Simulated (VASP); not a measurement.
# TiRh (Pm-3m) in VASP: notebook, part 4 of 7

VASP 6.6.1. The steps go on from the part before.

## (48) Equation of state, LDA, 14.66 Å³/atom

The input, INCAR:

```
PREC = Normal ; ENCUT = 460
EDIFF = 1E-6 ; ISMEAR = -1
SIGMA = 0.15 ; LREAL = False
LASPH = True ; NELM = 100
ALGO = Normal ; ISIF = 2
LWAVE = False ; LCHARG = False
ADDGRID = False
```

The input, KPOINTS:

```
regular mesh
0
Gamma
  4 4 4
```

The input, POSCAR:

```
TiRh
1.0
    3.0837331616      0.0000000000      0.0000000000
    0.0000000000      3.0837331616      0.0000000000
    0.0000000000      0.0000000000      3.0837331616
Rh Ti
1 1
Direct
    0.0000000000      0.0000000000      0.0000000000
    0.5000000000      0.5000000000      0.5000000000
```

Potentials or basis: VASP PAW LDA potentials, release 64 (Rh_pv, Ti_sv).

Started as:

```sh
> cat potpaw_LDA.64/Rh_pv/POTCAR potpaw_LDA.64/Ti_sv/POTCAR > POTCAR
> mpirun -np 1 vasp_std > vasp.out
```

Wall time 3.5 s (1 thread of Intel Xeon 6975P-C (Granite Rapids), shared host); peak memory 0.1 GiB.

These settings aren't checked as converged: the numbers below hold their error.

Results:

```yaml
Free_energy: -18.7169 eV
Pressure: -6.3 GPa
Band_gap_on_the_k_mesh: none (metal or under the smearing width)
```

Caveat: the k mesh is coarse (spacing up to 0.51 Å⁻¹), so the values aren't converged.

## (49) Equation of state, LDA, 15.57 Å³/atom

INCAR is that of step 48.

KPOINTS is that of step 48.

The input, POSCAR:

```
TiRh
1.0
    3.1460475902      0.0000000000      0.0000000000
    0.0000000000      3.1460475902      0.0000000000
    0.0000000000      0.0000000000      3.1460475902
Rh Ti
1 1
Direct
    0.0000000000      0.0000000000      0.0000000000
    0.5000000000      0.5000000000      0.5000000000
```

Started as:

```sh
> cat potpaw_LDA.64/Rh_pv/POTCAR potpaw_LDA.64/Ti_sv/POTCAR > POTCAR
> mpirun -np 1 vasp_std > vasp.out
```

Wall time 4.2 s (1 thread of Intel Xeon 6975P-C (Granite Rapids), shared host); peak memory 0.1 GiB.

These settings aren't checked as converged: the numbers below hold their error.

Results:

```yaml
Free_energy: -18.5890 eV
Pressure: -16.3 GPa
Band_gap_on_the_k_mesh: none (metal or under the smearing width)
```

Caveat: the k mesh is coarse (spacing up to 0.50 Å⁻¹), so the values aren't converged.

## (50) Equation of state, LDA, 14.66 Å³/atom

The input, INCAR:

```
PREC = Accurate ; ENCUT = 460
EDIFF = 1E-6 ; ISMEAR = -1
SIGMA = 0.15 ; LREAL = Auto
LASPH = True ; NELM = 100
ALGO = Normal ; ISIF = 2
LWAVE = False ; LCHARG = False
ADDGRID = False
```

KPOINTS is that of step 49.

The input, POSCAR:

```
TiRh
1.0
    3.0837331616      0.0000000000      0.0000000000
    0.0000000000      3.0837331616      0.0000000000
    0.0000000000      0.0000000000      3.0837331616
Rh Ti
1 1
Direct
    0.0000000000      0.0000000000      0.0000000000
    0.5000000000      0.5000000000      0.5000000000
```

Started as:

```sh
> cat potpaw_LDA.64/Rh_pv/POTCAR potpaw_LDA.64/Ti_sv/POTCAR > POTCAR
> mpirun -np 1 vasp_std > vasp.out
```

It took 7 s on 1 thread of Intel Xeon 6975P-C (Granite Rapids), shared host; peak memory 0.12 GiB.

These settings aren't checked as converged: the numbers below hold their error.

Results:

- Free energy: -18.7170 eV
- Pressure: -6.3 GPa
- Band gap on the k mesh: none (metal or under the smearing width)

Caveat: the k mesh is coarse (spacing up to 0.51 Å⁻¹), so the values aren't converged.

## (51) Equation of state, LDA, 15.57 Å³/atom

INCAR is that of step 50.

KPOINTS is that of step 50.

The input, POSCAR:

```
TiRh
1.0
    3.1460475902      0.0000000000      0.0000000000
    0.0000000000      3.1460475902      0.0000000000
    0.0000000000      0.0000000000      3.1460475902
Rh Ti
1 1
Direct
    0.0000000000      0.0000000000      0.0000000000
    0.5000000000      0.5000000000      0.5000000000
```

Potentials or basis: VASP PAW LDA potentials, release 64 (Rh_pv, Ti_sv).

Started as:

```sh
> cat potpaw_LDA.64/Rh_pv/POTCAR potpaw_LDA.64/Ti_sv/POTCAR > POTCAR
> mpirun -np 1 vasp_std > vasp.out
```

Wall time 7.2 s (1 thread of Intel Xeon 6975P-C (Granite Rapids), shared host); peak memory 0.12 GiB.

The run converged, but some of its settings lie outside the range that counts as converged, so its numbers aren't taken as properties of the crystal.

What came out:

- Free energy: -18.5892 eV
- Pressure: -16.3 GPa
- Band gap on the k mesh: none (metal or under the smearing width)

Caveat: the k mesh is coarse (spacing up to 0.50 Å⁻¹), so the values aren't converged.

## (52) Equation of state, LDA, 14.66 Å³/atom

The input, INCAR:

```
PREC = Accurate ; ENCUT = 460
EDIFF = 0.01 ; ISMEAR = -1
SIGMA = 0.15 ; LREAL = False
LASPH = True ; NELM = 100
ALGO = Normal ; ISIF = 2
LWAVE = False ; LCHARG = False
ADDGRID = False
```

KPOINTS is that of step 51.

The input, POSCAR:

```
TiRh
1.0
    3.0837331616      0.0000000000      0.0000000000
    0.0000000000      3.0837331616      0.0000000000
    0.0000000000      0.0000000000      3.0837331616
Rh Ti
1 1
Direct
    0.0000000000      0.0000000000      0.0000000000
    0.5000000000      0.5000000000      0.5000000000
```

Started as:

```sh
> cat potpaw_LDA.64/Rh_pv/POTCAR potpaw_LDA.64/Ti_sv/POTCAR > POTCAR
> mpirun -np 1 vasp_std > vasp.out
```

Wall time 3.8 s (1 thread of Intel Xeon 6975P-C (Granite Rapids), shared host); peak memory 0.12 GiB.

The run converged, but some of its settings lie outside the range that counts as converged, so its numbers aren't taken as properties of the crystal.

Results:

* Free energy: -18.7170 eV
* Pressure: -8.4 GPa
* Band gap on the k mesh: none (metal or under the smearing width)

Caveat: the k mesh is coarse (spacing up to 0.51 Å⁻¹), so the values aren't converged.

## (53) Equation of state, LDA, 15.57 Å³/atom

INCAR is that of step 52.

KPOINTS is that of step 52.

The input, POSCAR:

```
TiRh
1.0
    3.1460475902      0.0000000000      0.0000000000
    0.0000000000      3.1460475902      0.0000000000
    0.0000000000      0.0000000000      3.1460475902
Rh Ti
1 1
Direct
    0.0000000000      0.0000000000      0.0000000000
    0.5000000000      0.5000000000      0.5000000000
```

Started as:

```sh
> cat potpaw_LDA.64/Rh_pv/POTCAR potpaw_LDA.64/Ti_sv/POTCAR > POTCAR
> mpirun -np 1 vasp_std > vasp.out
```

It took 4.2 s on 1 thread of Intel Xeon 6975P-C (Granite Rapids), shared host; peak memory 0.11 GiB.

These settings aren't checked as converged: the numbers below hold their error.

Results:

| Property | Result |
| --- | --- |
| Free energy | -18.5892 eV |
| Pressure | -18.4 GPa |
| Band gap on the k mesh | none (metal or under the smearing width) |

Caveat: the k mesh is coarse (spacing up to 0.50 Å⁻¹), so the values aren't converged.

## (54) Equation of state, LDA, 14.66 Å³/atom

INCAR: that of step 53 with these lines changed.

```diff
@@ -1,3 +1,3 @@
 PREC = Accurate ; ENCUT = 460
-EDIFF = 0.01 ; ISMEAR = -1
+EDIFF = 0.001 ; ISMEAR = -1
 SIGMA = 0.15 ; LREAL = False
```

KPOINTS is that of step 53.

The input, POSCAR:

```
TiRh
1.0
    3.0837331616      0.0000000000      0.0000000000
    0.0000000000      3.0837331616      0.0000000000
    0.0000000000      0.0000000000      3.0837331616
Rh Ti
1 1
Direct
    0.0000000000      0.0000000000      0.0000000000
    0.5000000000      0.5000000000      0.5000000000
```

Potentials or basis: VASP PAW LDA potentials, release 64 (Rh_pv, Ti_sv).

Started as:

```sh
> cat potpaw_LDA.64/Rh_pv/POTCAR potpaw_LDA.64/Ti_sv/POTCAR > POTCAR
> mpirun -np 1 vasp_std > vasp.out
```

It took 3.8 s on 1 thread of Intel Xeon 6975P-C (Granite Rapids), shared host; peak memory 0.12 GiB.

These settings aren't checked as converged: the numbers below hold their error.

Results:

```
Free energy            : -18.7171 eV
Pressure               : -8.8 GPa
Band gap on the k mesh : none (metal or under the smearing width)
```

Caveat: the k mesh is coarse (spacing up to 0.51 Å⁻¹), so the values aren't converged.

## (55) Equation of state, LDA, 15.57 Å³/atom

INCAR is that of step 54.

KPOINTS is that of step 54.

The input, POSCAR:

```
TiRh
1.0
    3.1460475902      0.0000000000      0.0000000000
    0.0000000000      3.1460475902      0.0000000000
    0.0000000000      0.0000000000      3.1460475902
Rh Ti
1 1
Direct
    0.0000000000      0.0000000000      0.0000000000
    0.5000000000      0.5000000000      0.5000000000
```

Started as:

```sh
> cat potpaw_LDA.64/Rh_pv/POTCAR potpaw_LDA.64/Ti_sv/POTCAR > POTCAR
> mpirun -np 1 vasp_std > vasp.out
```

It took 4.9 s on 1 thread of Intel Xeon 6975P-C (Granite Rapids), shared host; peak memory 0.11 GiB.

The run converged, but some of its settings lie outside the range that counts as converged, so its numbers aren't taken as properties of the crystal.

What came out:

```
Free energy            : -18.5891 eV
Pressure               : -17.1 GPa
Band gap on the k mesh : none (metal or under the smearing width)
```

Caveat: the k mesh is coarse (spacing up to 0.50 Å⁻¹), so the values aren't converged.

## (56) Equation of state, LDA, 14.66 Å³/atom

INCAR: that of step 55 with these lines changed.

```diff
@@ -1,3 +1,3 @@
 PREC = Accurate ; ENCUT = 460
-EDIFF = 0.001 ; ISMEAR = -1
+EDIFF = 1E-4 ; ISMEAR = -1
 SIGMA = 0.15 ; LREAL = False
```

KPOINTS is that of step 55.

The input, POSCAR:

```
TiRh
1.0
    3.0837331616      0.0000000000      0.0000000000
    0.0000000000      3.0837331616      0.0000000000
    0.0000000000      0.0000000000      3.0837331616
Rh Ti
1 1
Direct
    0.0000000000      0.0000000000      0.0000000000
    0.5000000000      0.5000000000      0.5000000000
```

Started as:

```sh
> cat potpaw_LDA.64/Rh_pv/POTCAR potpaw_LDA.64/Ti_sv/POTCAR > POTCAR
> mpirun -np 1 vasp_std > vasp.out
```

Run time: 4.7 s. Hardware: 1 thread of Intel Xeon 6975P-C (Granite Rapids), shared host; peak memory 0.12 GiB.

These settings aren't checked as converged: the numbers below hold their error.

Results:

```yaml
Free_energy: -18.7169 eV
Pressure: -6.3 GPa
Band_gap_on_the_k_mesh: none (metal or under the smearing width)
```

Caveat: the k mesh is coarse (spacing up to 0.51 Å⁻¹), so the values aren't converged.

## (57) Equation of state, LDA, 15.57 Å³/atom

INCAR is that of step 56.

KPOINTS is that of step 56.

The input, POSCAR:

```
TiRh
1.0
    3.1460475902      0.0000000000      0.0000000000
    0.0000000000      3.1460475902      0.0000000000
    0.0000000000      0.0000000000      3.1460475902
Rh Ti
1 1
Direct
    0.0000000000      0.0000000000      0.0000000000
    0.5000000000      0.5000000000      0.5000000000
```

Potentials or basis: VASP PAW LDA potentials, release 64 (Rh_pv, Ti_sv).

Started as:

```sh
> cat potpaw_LDA.64/Rh_pv/POTCAR potpaw_LDA.64/Ti_sv/POTCAR > POTCAR
> mpirun -np 1 vasp_std > vasp.out
```

Wall time 4.4 s (1 thread of Intel Xeon 6975P-C (Granite Rapids), shared host); peak memory 0.11 GiB.

The run converged, but some of its settings lie outside the range that counts as converged, so its numbers aren't taken as properties of the crystal.

Results:

```
Free energy            : -18.5891 eV
Pressure               : -16.3 GPa
Band gap on the k mesh : none (metal or under the smearing width)
```

Caveat: the k mesh is coarse (spacing up to 0.50 Å⁻¹), so the values aren't converged.

## (58) Equation of state, LDA, 14.66 Å³/atom

INCAR: that of step 57 with these lines changed.

```diff
@@ -1,3 +1,3 @@
 PREC = Accurate ; ENCUT = 460
-EDIFF = 1E-4 ; ISMEAR = -1
+EDIFF = 1E-5 ; ISMEAR = -1
 SIGMA = 0.15 ; LREAL = False
```

KPOINTS is that of step 57.

The input, POSCAR:

```
TiRh
1.0
    3.0837331616      0.0000000000      0.0000000000
    0.0000000000      3.0837331616      0.0000000000
    0.0000000000      0.0000000000      3.0837331616
Rh Ti
1 1
Direct
    0.0000000000      0.0000000000      0.0000000000
    0.5000000000      0.5000000000      0.5000000000
```

Started as:

```sh
> cat potpaw_LDA.64/Rh_pv/POTCAR potpaw_LDA.64/Ti_sv/POTCAR > POTCAR
> mpirun -np 1 vasp_std > vasp.out
```

Wall time 4.5 s (1 thread of Intel Xeon 6975P-C (Granite Rapids), shared host); peak memory 0.12 GiB.

These settings aren't checked as converged: the numbers below hold their error.

What came out:

```yaml
Free_energy: -18.7169 eV
Pressure: -6.2 GPa
Band_gap_on_the_k_mesh: none (metal or under the smearing width)
```

Caveat: the k mesh is coarse (spacing up to 0.51 Å⁻¹), so the values aren't converged.

## (59) Equation of state, LDA, 15.57 Å³/atom

INCAR is that of step 58.

KPOINTS is that of step 58.

The input, POSCAR:

```
TiRh
1.0
    3.1460475902      0.0000000000      0.0000000000
    0.0000000000      3.1460475902      0.0000000000
    0.0000000000      0.0000000000      3.1460475902
Rh Ti
1 1
Direct
    0.0000000000      0.0000000000      0.0000000000
    0.5000000000      0.5000000000      0.5000000000
```

Started as:

```sh
> cat potpaw_LDA.64/Rh_pv/POTCAR potpaw_LDA.64/Ti_sv/POTCAR > POTCAR
> mpirun -np 1 vasp_std > vasp.out
```

It took 4.7 s on 1 thread of Intel Xeon 6975P-C (Granite Rapids), shared host; peak memory 0.11 GiB.

The run converged, but some of its settings lie outside the range that counts as converged, so its numbers aren't taken as properties of the crystal.

What came out:

* Free energy: -18.5891 eV
* Pressure: -16.3 GPa
* Band gap on the k mesh: none (metal or under the smearing width)

Caveat: the k mesh is coarse (spacing up to 0.50 Å⁻¹), so the values aren't converged.

## (60) Equation of state, LDA, 14.66 Å³/atom

The input, INCAR:

```
PREC = Accurate ; ENCUT = 460
EDIFF = 1E-6 ; ISMEAR = -1
SIGMA = 0.15 ; LREAL = False
LASPH = True ; NELM = 100
ALGO = Normal ; ISIF = 2
LWAVE = False ; LCHARG = False
ADDGRID = True
```

KPOINTS is that of step 59.

The input, POSCAR:

```
TiRh
1.0
    3.0837331616      0.0000000000      0.0000000000
    0.0000000000      3.0837331616      0.0000000000
    0.0000000000      0.0000000000      3.0837331616
Rh Ti
1 1
Direct
    0.0000000000      0.0000000000      0.0000000000
    0.5000000000      0.5000000000      0.5000000000
```

Potentials or basis: VASP PAW LDA potentials, release 64 (Rh_pv, Ti_sv).

Started as:

```sh
> cat potpaw_LDA.64/Rh_pv/POTCAR potpaw_LDA.64/Ti_sv/POTCAR > POTCAR
> mpirun -np 1 vasp_std > vasp.out
```

It took 9.6 s on 1 thread of Intel Xeon 6975P-C (Granite Rapids), shared host; peak memory 0.18 GiB.

The run converged, but some of its settings lie outside the range that counts as converged, so its numbers aren't taken as properties of the crystal.

What came out:

| Quantity | Value |
| --- | --- |
| Free energy | -18.7169 eV |
| Pressure | -6.3 GPa |
| Band gap on the k mesh | none (metal or under the smearing width) |

Caveat: the k mesh is coarse (spacing up to 0.51 Å⁻¹), so the values aren't converged.

## (61) Equation of state, LDA, 15.57 Å³/atom

INCAR is that of step 60.

KPOINTS is that of step 60.

The input, POSCAR:

```
TiRh
1.0
    3.1460475902      0.0000000000      0.0000000000
    0.0000000000      3.1460475902      0.0000000000
    0.0000000000      0.0000000000      3.1460475902
Rh Ti
1 1
Direct
    0.0000000000      0.0000000000      0.0000000000
    0.5000000000      0.5000000000      0.5000000000
```

Started as:

```sh
> cat potpaw_LDA.64/Rh_pv/POTCAR potpaw_LDA.64/Ti_sv/POTCAR > POTCAR
> mpirun -np 1 vasp_std > vasp.out
```

Wall time 8.6 s (1 thread of Intel Xeon 6975P-C (Granite Rapids), shared host); peak memory 0.17 GiB.

The run converged, but some of its settings lie outside the range that counts as converged, so its numbers aren't taken as properties of the crystal.

Results:

```
Free energy            : -18.5891 eV
Pressure               : -16.3 GPa
Band gap on the k mesh : none (metal or under the smearing width)
```

Caveat: the k mesh is coarse (spacing up to 0.50 Å⁻¹), so the values aren't converged.

## (62) Equation of state, LDA, 14.66 Å³/atom

The input, INCAR:

```
PREC = Accurate ; ENCUT = 460
EDIFF = 1E-6 ; ISMEAR = -1
SIGMA = 0.15 ; LREAL = False
LASPH = False ; NELM = 100
ALGO = Normal ; ISIF = 2
LWAVE = False ; LCHARG = False
ADDGRID = False
```

KPOINTS is that of step 61.

The input, POSCAR:

```
TiRh
1.0
    3.0837331616      0.0000000000      0.0000000000
    0.0000000000      3.0837331616      0.0000000000
    0.0000000000      0.0000000000      3.0837331616
Rh Ti
1 1
Direct
    0.0000000000      0.0000000000      0.0000000000
    0.5000000000      0.5000000000      0.5000000000
```

Started as:

```sh
> cat potpaw_LDA.64/Rh_pv/POTCAR potpaw_LDA.64/Ti_sv/POTCAR > POTCAR
> mpirun -np 1 vasp_std > vasp.out
```

It took 4.1 s on 1 thread of Intel Xeon 6975P-C (Granite Rapids), shared host; peak memory 0.12 GiB.

The run converged, but some of its settings lie outside the range that counts as converged, so its numbers aren't taken as properties of the crystal.

What came out:

```
Free energy            : -18.7169 eV
Pressure               : -6.3 GPa
Band gap on the k mesh : none (metal or under the smearing width)
```

Caveat: the k mesh is coarse (spacing up to 0.51 Å⁻¹), so the values aren't converged.

## (63) Equation of state, LDA, 15.57 Å³/atom

INCAR is that of step 62.

KPOINTS is that of step 62.

The input, POSCAR:

```
TiRh
1.0
    3.1460475902      0.0000000000      0.0000000000
    0.0000000000      3.1460475902      0.0000000000
    0.0000000000      0.0000000000      3.1460475902
Rh Ti
1 1
Direct
    0.0000000000      0.0000000000      0.0000000000
    0.5000000000      0.5000000000      0.5000000000
```

Potentials or basis: VASP PAW LDA potentials, release 64 (Rh_pv, Ti_sv).

Started as:

```sh
> cat potpaw_LDA.64/Rh_pv/POTCAR potpaw_LDA.64/Ti_sv/POTCAR > POTCAR
> mpirun -np 1 vasp_std > vasp.out
```

Wall time 4.1 s (1 thread of Intel Xeon 6975P-C (Granite Rapids), shared host); peak memory 0.11 GiB.

These settings aren't checked as converged: the numbers below hold their error.

What came out:

```
Free energy            : -18.5891 eV
Pressure               : -16.3 GPa
Band gap on the k mesh : none (metal or under the smearing width)
```

Caveat: the k mesh is coarse (spacing up to 0.50 Å⁻¹), so the values aren't converged.

## (64) Equation of state, LDA, 14.66 Å³/atom

The input, INCAR:

```
PREC = Normal ; ENCUT = 460
EDIFF = 1E-4 ; ISMEAR = -1
SIGMA = 0.15 ; LREAL = Auto
LASPH = True ; NELM = 100
ALGO = Normal ; ISIF = 2
LWAVE = False ; LCHARG = False
ADDGRID = False
```

KPOINTS is that of step 63.

The input, POSCAR:

```
TiRh
1.0
    3.0837331616      0.0000000000      0.0000000000
    0.0000000000      3.0837331616      0.0000000000
    0.0000000000      0.0000000000      3.0837331616
Rh Ti
1 1
Direct
    0.0000000000      0.0000000000      0.0000000000
    0.5000000000      0.5000000000      0.5000000000
```

Started as:

```sh
> cat potpaw_LDA.64/Rh_pv/POTCAR potpaw_LDA.64/Ti_sv/POTCAR > POTCAR
> mpirun -np 1 vasp_std > vasp.out
```

Run time: 3.9 s. Hardware: 1 thread of Intel Xeon 6975P-C (Granite Rapids), shared host; peak memory 0.09 GiB.

These settings aren't checked as converged: the numbers below hold their error.

Results:

```yaml
Free_energy: -18.7184 eV
Pressure: -6.4 GPa
Band_gap_on_the_k_mesh: none (metal or under the smearing width)
```

Caveat: the k mesh is coarse (spacing up to 0.51 Å⁻¹), so the values aren't converged.

## (65) Equation of state, LDA, 15.57 Å³/atom

INCAR is that of step 64.

KPOINTS is that of step 64.

The input, POSCAR:

```
TiRh
1.0
    3.1460475902      0.0000000000      0.0000000000
    0.0000000000      3.1460475902      0.0000000000
    0.0000000000      0.0000000000      3.1460475902
Rh Ti
1 1
Direct
    0.0000000000      0.0000000000      0.0000000000
    0.5000000000      0.5000000000      0.5000000000
```

Started as:

```sh
> cat potpaw_LDA.64/Rh_pv/POTCAR potpaw_LDA.64/Ti_sv/POTCAR > POTCAR
> mpirun -np 1 vasp_std > vasp.out
```

Wall time 4.6 s (1 thread of Intel Xeon 6975P-C (Granite Rapids), shared host); peak memory 0.1 GiB.

These settings aren't checked as converged: the numbers below hold their error.

What came out:

```
Free energy            : -18.5908 eV
Pressure               : -16.4 GPa
Band gap on the k mesh : none (metal or under the smearing width)
```

Caveat: the k mesh is coarse (spacing up to 0.50 Å⁻¹), so the values aren't converged.

## (66) Equation of state, LDA, 14.66 Å³/atom

The input, INCAR:

```
PREC = Accurate ; ENCUT = 220
EDIFF = 1E-6 ; ISMEAR = -1
SIGMA = 0.15 ; LREAL = False
LASPH = True ; NELM = 100
ALGO = Normal ; ISIF = 2
LWAVE = False ; LCHARG = False
ADDGRID = False
```

The input, KPOINTS:

```
regular mesh
0
Gamma
  6 6 6
```

The input, POSCAR:

```
TiRh
1.0
    3.0837331616      0.0000000000      0.0000000000
    0.0000000000      3.0837331616      0.0000000000
    0.0000000000      0.0000000000      3.0837331616
Rh Ti
1 1
Direct
    0.0000000000      0.0000000000      0.0000000000
    0.5000000000      0.5000000000      0.5000000000
```

Potentials or basis: VASP PAW LDA potentials, release 64 (Rh_pv, Ti_sv).

Started as:

```sh
> cat potpaw_LDA.64/Rh_pv/POTCAR potpaw_LDA.64/Ti_sv/POTCAR > POTCAR
> mpirun -np 1 vasp_std > vasp.out
```

Run time: 4.6 s. Hardware: 1 thread of Intel Xeon 6975P-C (Granite Rapids), shared host; peak memory 0.1 GiB.

The run converged, but a check on its numbers failed (symmetry, net force, bounds or a known fault of this set-up), so they aren't taken as properties of the crystal.

Caveat: the cutoff lies under the usual one of these potentials, so the numbers hold a large basis-set error; the cell as given lies far from equilibrium.

## (67) Equation of state, LDA, 15.57 Å³/atom

INCAR is that of step 66.

KPOINTS is that of step 66.

The input, POSCAR:

```
TiRh
1.0
    3.1460475902      0.0000000000      0.0000000000
    0.0000000000      3.1460475902      0.0000000000
    0.0000000000      0.0000000000      3.1460475902
Rh Ti
1 1
Direct
    0.0000000000      0.0000000000      0.0000000000
    0.5000000000      0.5000000000      0.5000000000
```

Started as:

```sh
> cat potpaw_LDA.64/Rh_pv/POTCAR potpaw_LDA.64/Ti_sv/POTCAR > POTCAR
> mpirun -np 1 vasp_std > vasp.out
```

Run time: 4.1 s. Hardware: 1 thread of Intel Xeon 6975P-C (Granite Rapids), shared host; peak memory 0.1 GiB.

The run converged, but a check on its numbers failed (symmetry, net force, bounds or a known fault of this set-up), so they aren't taken as properties of the crystal.

Caveat: the cutoff lies under the usual one of these potentials, so the numbers hold a large basis-set error; the cell as given lies far from equilibrium.

(Part 4 of 7 ends here.)
